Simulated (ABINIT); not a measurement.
Runs of ABINIT 10.8.3 (patched build) on Li2O. The structure is cubic, space group Fm-3m (No. 225). The conventional cell has a = 4.654 Å, b = 4.654 Å, c = 4.654 Å, α = 90.00°, β = 90.00°, γ = 90.00°. O (site symmetry m-3m) has 8 Li at 2.02 Å as nearest neighbours. Li (site symmetry -43m) is surrounded by 4 O at 2.02 Å. The cell comes from a database or a generator and needn't be the stable form of this composition.

```csv
level,gap on the mesh (eV),pressure (GPa)
SCAN,5.60,-4.7
WC,4.80,-3.5
BLYP,5.26,-0.6
LDA,4.76,-7.9
revPBE,(d),(c)
PBEsol,(b),(a)
PW91,4.97,-1.8
r2SCAN,5.65,-4.1
```

Alike in all rows: task single point; potentials or basis JTH PAW PBE v2.0; no spin polarisation; cell as given; k mesh 10 × 10 × 10; cutoff (eV) 762; smearing fermi-dirac 0.05 eV.

Problem. Estimate the missing entries.

Solution. (a) -3.7; (b) 4.78; (c) 1.3; (d) 5.04.

Caveats: the PAW data sets were made with another functional, which shifts forces and pressure a little.

A k mesh can miss the band edges.

Cost: 8 timed runs behind this (inputs of 3 atoms) needed 14 to 50 s of wall time each (median 19 s), on one thread of Arm Neoverse V2. For example: LDA single point, 14 s; WC single point, 18 s; PW91 single point, 22 s; SCAN single point, 50 s. This isn't a like-for-like benchmark. The hosts were shared with other jobs.
